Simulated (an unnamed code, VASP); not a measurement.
## One calculation of AgCl, two programs

```
Ag Cl
1.0
     0.22185    2.99955    2.99955
     2.99955    0.22185    2.99955
     2.99955    2.99955    0.22185
Ag Cl
1 1
Direct
  0.50000 0.50000 0.50000
  0.00000 0.00000 0.00000
```

Alike in both runs: task single point; functional PBEsol; k mesh 8 × 8 × 8; occupations gaussian, width 0.02 eV; no spin polarisation.

|  | VASP | unnamed code |
| --- | --- | --- |
| version | VASP 6.6.1 | unnamed code |
| potentials or method | VASP PAW PBE potentials, release 64 (Ag, Cl) | scalar-relativistic, plane waves, PAW |
| plane-wave cutoff (eV) | 520 | 420 |
| valence electrons in the cell | 18 | 26 |

VASP gave:

- gap on the k mesh at the Fermi level (eV): 0.69
- least direct gap on the mesh (eV): 2.40
- pressure (GPa): -6.4
- largest component of the traceless stress (GPa): 0.75

Task: Estimate the unnamed code's values.

Result: gap on the k mesh at the Fermi level (eV): 0.69; least direct gap on the mesh (eV): 2.40; pressure (GPa): -6.3; largest component of the traceless stress (GPa): 0.75.

The functional is the same, so the differences come from potentials, cutoffs and numerics. The two sets of potentials don't hold the same shells in valence.

Caveats: the PAW data sets were made with another functional, which shifts forces and pressure a little (VASP). A k mesh can miss the band edges.

Run times:

- unnamed code: 5.8 s of wall time on 1 thread (processor not recorded), started by `dft run input.yaml --threads 1 --pin off --max-ram 1331MiB --backend cpu --events-out ev --progress --plain --runs-dir out`.

Each time is that of a single run on a host shared with other jobs, which can slow it. A time includes anything else that the run computed. The unnamed code was a development build. These times show the scale of the cost.
